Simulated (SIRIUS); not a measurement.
The system is Ti3AlN.

```
Ti Al N
1.0
     4.11701    0.00000    0.00000
     0.00000    4.11701    0.00000
     0.00000    0.00000    4.11701
Ti Al N
3 1 1
Direct
  0.00000 0.50000 0.50000
  0.50000 0.50000 0.00000
  0.50000 0.00000 0.50000
  0.00000 0.00000 0.00000
  0.50000 0.50000 0.50000
```

The cell comes from a database or a generator and needn't be the stable form of this composition.

Base run:

* Program: SIRIUS 7.10.0
* Functional: PBE
* Potentials or basis: PseudoDojo 0.5 PBE stringent (scalar relativistic)
* Cutoff: 1152 eV
* Density cutoff: 4606 eV
* k mesh: 5 × 5 × 5
* Occupations: fermi-dirac, width 0.05 eV
* Spin: no spin polarisation

Its results: band gap on the k mesh 0.12 eV, indirect (least direct gap 0.14 eV); pressure 1.1 GPa.

The run is repeated on the same cell with these changes: potentials or basis from PseudoDojo 0.5 PBE stringent (scalar relativistic) to JTH 2.0 PBE (PAW); cutoff from 1152 eV to 686 eV; density cutoff from 4606 eV to 5497 eV. What comes out?

Band gap on the k mesh 0.12 eV, indirect (least direct gap 0.14 eV); pressure 1.6 GPa.

Caveats: an odd mesh through Γ misses points on the zone boundary, where band edges often lie.

Time and hardware: of two timed runs behind this (PBE single point; inputs of 5 atoms), the shorter took 67 s of wall time and the longer 70 s, on one thread of Arm Neoverse V2. The hosts were shared, so the times are rough.
